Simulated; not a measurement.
## ScS, space group Fm-3m: a convergence test of the k-point mesh

Run with the Python package of the program (0.2.0).

The script, `run_kconv.py`:
```python
# -*- coding: utf-8 -*-
import csv

import dft as az

crystal = (
    az.Lattice.from_parameters(3.652914, 3.652914, 3.652914, alpha=60.0, beta=60.0, gamma=60.0)
    .atom("Sc", [0.5, 0.5, 0.5])
    .atom("S", [0.0, 0.0, 0.0])
)

base = crystal.calculation().functional("pbe").basis(450).occupations("Gaussian", width=0.1)

rows = []
for value in [(3, 3, 3), (4, 4, 4), (5, 5, 5), (6, 6, 6), (8, 8, 8), (9, 9, 9)]:
    data = base.kpoints(mesh=value).run(threads=1).report
    rows.append((value, data["free_energy_ev"] / len(data["lattice"]["sites"]), data["n_iterations"], data["n_kpoints"]))

with open("kconv.csv", "w", newline="") as handle:
    writer = csv.writer(handle)
    writer.writerow(["mesh", "F/atom (eV)", "iterations", "k-points"])
    writer.writerows([round(v, 5) if isinstance(v, float) else v for v in row] for row in rows)

for row in rows[:-1]:
    shift = 1000 * (row[1] - rows[-1][1])
    print(f"{row[0]}: {shift:+.2f} meV/atom" + ("  (within 5 meV)" if abs(shift) < 5 else ""))
```

```console
$ python run_kconv.py
(3, 3, 3): +28.45 meV/atom
(4, 4, 4): +4.19 meV/atom  (within 5 meV)
(5, 5, 5): +1.29 meV/atom  (within 5 meV)
(6, 6, 6): -4.53 meV/atom  (within 5 meV)
(8, 8, 8): +7.87 meV/atom
```

File `kconv.csv` afterwards:
```csv
mesh,F/atom (eV),iterations,k-points
"(3, 3, 3)",-1520.7941,6,4
"(4, 4, 4)",-1520.81836,6,8
"(5, 5, 5)",-1520.82125,8,10
"(6, 6, 6)",-1520.82707,6,16
"(8, 8, 8)",-1520.81467,6,29
"(9, 9, 9)",-1520.82254,6,35
```

The run is spin-unpolarised. A row within the bound is followed by one outside it, so the series isn't shown to be converged. Shifts are counted from the finest mesh, which is itself no proven limit.

(A comment or docstring line of the script was reworded after the run, the code is as it ran; lines on the test bed's own set-up are left out of the output.)

Timing: 7 timed runs behind this (inputs of 2 atoms) took 0.15 to 2.3 s of wall time each (median 0.26 s), on one thread (processor not recorded). The program was a development build.
